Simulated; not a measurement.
## WO3: what a change does to the field gradients

Base: a computed structure from the Materials Project (it need not be an observed phase), ions relaxed with PBE at fixed cell.

```
W O
1.0
     5.23658    0.00000    0.00000
     0.00000    5.23658    0.00000
     0.00000    0.00000    7.89916
W O
4 12
Direct
  0.00000 0.50000 0.21609
  0.00000 0.50000 0.71609
  0.50000 0.00000 0.28391
  0.50000 0.00000 0.78391
  0.29825 0.29825 0.75000
  0.79825 0.79825 0.25000
  0.29825 0.70175 0.25000
  0.20175 0.20175 0.25000
  0.79825 0.20175 0.75000
  0.70175 0.70175 0.75000
  0.20175 0.79825 0.75000
  0.70175 0.29825 0.25000
  0.00000 0.50000 0.99378
  0.50000 0.00000 0.50622
  0.00000 0.50000 0.49378
  0.50000 0.00000 0.00622
```

Atom numbers follow the list; atoms alike are taken as one site, whose name carries the number of the first.

All values are calculated (DFT, PBE, plane waves and PAW (field gradients read without the response of the frozen cores, which leaves them typically 4 to 6 % off), scalar-relativistic, 420 eV cutoff, Γ-centred 4×4×3 k-points, Fermi–Dirac smearing 0.02 eV), not measured.

Q: Variant: x stretched by 2 %, ions at fixed fractional positions. What happens to the gradients (10²¹ V/m²)?

A: 

| site | atoms | V_zz base | η base | V_zz variant | η variant |
| --- | --- | --- | --- | --- | --- |
| W | 1, 2, 3, 4 | 17.27 | 0.00 | 12.26 | 0.64 |
| O5 | 5, 6, 7, 8, 9, … | 4.74 | 0.47 | 5.08 | 0.48 |
| O13 | 13, 14, 15, 16 | 1.83 | 0.00 | 1.76 | 0.30 |

The largest change of V_zz is on W, from 17.27 to 12.26. In per cent, |V_zz| changes by -29 on W, -4 to +7 on O (all sites that start above 0.5). Where |V_zz| stays above 0.1, η moves most on W, from 0.00 to 0.64.

Without spin–orbit coupling the gradients at and beside W can be off by some per cent, at some sites by more.
For the variant: The atoms aren't relaxed in the changed cell (largest force 0.3 eV/Å).

Of two timed runs behind this (inputs of 16 atoms), the shorter needed 14 s of wall time and the longer 20 s, on one thread of AMD EPYC 9R14 (Zen 4). Launch command: `dft run input.yaml --threads 1 --pin off --max-ram 3072MiB --backend cpu --events-out ev --progress --plain --runs-dir out`. The hosts were shared, so the times are rough. The program was a development build.
